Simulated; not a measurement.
input.yaml

```yaml
crystal:
  lattice:
    - [-1.9351992284, 1.9383128521, 1.5788743287]
    - [1.9383128521, -1.9351992284, 1.5788743287]
    - [1.9354824118, 1.9354824118, -1.5751000937]
  atoms:
    - { symbol: Pa, position: [0.0, 0.0, 0.0] }
hamiltonian:
  xc: rpbe
  pseudopotentials:
    kind: paw
    paw:
      Pa: "pseudopotentials/Pa.paw"
basis:
  ecutwfc: 420
  fft_grid_basis: typed
kpoints:
  mp_grid: { grid: [21, 21, 19], shift: [0, 0, 0] }
magnetization:
  spin_polarized: false
scf:
  occupations: { method: fermi_dirac, width: 0.1 }
```

Terminal output

```
band count auto-derived: 16 (N_el = 13.0; filled up to band 7; 11 by the electrons, moments and atoms)
Engine: dft, aarch64-unknown-linux-gnu
Pseudopotentials: kind: paw
Pseudopotential: Pa, paw, valence charge 13, recommended cutoff 420 eV (normal) 
Functional definition: RPBE
  parameter kappa = 0.804
  parameter beta = 0.06672455060314922
  exchange = rpbe_x(kappa = kappa, mu = beta*pi^2/3)
  correlation = pbe_c(beta = beta)
Crystal: 1 atoms, lattice volume = 23.693 Å³
Basis set: ecut = 420 eV, 449 PW (Γ)
Bands: 16, of which v1, the nominal top of the filled ones, is band 7 counted from 1 (6 counted from 0)
Symmetry: 4 space group operations
Space group: C2/m (ITA 12), of the structure as read, at distance tolerance 2.9e-5 Å
k-points: 2200 of 8379
Non-local potential: Pa, projectors of the file, l = 0: 3, l = 1: 2, l = 2: 2, l = 3: 3
PAW form: soft (Blöchl's): semilocal exchange-correlation on the pseudo side does not see the compensation charge
PAW frozen core: Pa, regenerated for the run's functional, and the local potential with it (the file was generated under x = pbe(κ = 0.804, μ = 0.2195149727645171), c = pbe(β = 0.06672455060314922))
PAW one-centre angular grid: Pa, 590 points (default); XC on 64 Gauss nodes
Initial density: superposition of atomic densities (neutral atoms: chi_scale 0, normalization atom), corrected by the library's trained network
Initial wavefunctions: pseudopotential atomic-orbital guess
Functional: x = rpbe, c = pbe(β = 0.06672455060314922)
SCF iter   1: F=—  HF=-13666.329841 eV  |F-HF|=—  |Δ(HF+E_count)|=         —  Δρ=1.19e-2  dr2=1.41e-2  ethr=1.77e-3  ⟨swp⟩=5.7  Hψ=205790  notcnv=0
SCF iter   2: F=—  HF=-13666.333423 eV  |F-HF|=—  |Δ(HF+E_count)|=   3.58e-3  Δρ=7.24e-3  dr2=6.09e-3  ethr=1.08e-4  ⟨swp⟩=1.0  Hψ=52800  notcnv=0
SCF iter   3: F=—  HF=-13666.334823 eV  |F-HF|=—  |Δ(HF+E_count)|=   1.40e-3  Δρ=6.63e-4  dr2=1.17e-4  ethr=4.68e-5  ⟨swp⟩=2.4  Hψ=44670  notcnv=0
SCF iter   4: F=—  HF=-13666.334794 eV  |F-HF|=—  |Δ(HF+E_count)|=   2.96e-5  Δρ=2.14e-4  dr2=9.12e-6  ethr=8.96e-7  ⟨swp⟩=2.6  Hψ=48112  notcnv=0
SCF iter   5: F=—  HF=-13666.334791 eV  |F-HF|=—  |Δ(HF+E_count)|=   2.57e-6  Δρ=2.60e-5  dr2=1.11e-7  ethr=7.01e-8  ⟨swp⟩=2.0  Hψ=48184  notcnv=0
SCF iter   6: F=-13666.334791 eV  HF=-13666.334791 eV  |F-HF|=6.00e-11  |Δ(HF+E_count)|=   5.06e-9  Δρ=2.59e-6  dr2=8.79e-10  ethr=7.69e-10  ⟨swp⟩=2.0  Hψ=58818  notcnv=0
SCF 1 converged in 6 iterations: F = -13666.334791 eV  dr2 = 8.79e-10
SCF converged after 6 iterations
Free energy (F): -13666.334791 eV
Harris-Foulkes:  -13666.334791 eV  (|F-HF|=6.00e-11)
Internal energy: -13666.257586 eV  (E = F + TS)
E sigma→0 (E₀):  -13666.296189 eV
Entropy (-TS):   -0.077205 eV (-77.205 meV/atom)
Fermi energy:    21.252551 eV
--- Per-component energies (eV) ---
  E_band       = 77.923540
  E_kinetic    = 253.712782
  E_local      = -260.145351  (includes V_loc(G=0)·N_el)
  E_nonlocal   = 190.232820
  E_hartree    = 87.818246
  E_xc         = -237.313558
  E_vxc        = -181.176519  (∫ρ·V_xc dr)
  E_paw        = -12479.002275  (= ΣΔE_a)
  E_vpaw       = -100.336824  (= ΣTr[D̂ρ^β])
  E_aug_tail   = 0.000003  (compensation charges beyond the density's cutoff)
  E_ewald      = -1221.522986
  E_core_change = -0.037266  (= ΣΔE_core)
  E_smearing   = -0.077205  (= −TS)
  E_closure    = 0.000000  (closes the sum)
  Σ components = -13666.334791   (vs F -13666.334791, Δ=0.00e0)
```

Cost: the run behind this took 6.9 s of wall time on 4 threads (processor not recorded). The program was a development build.
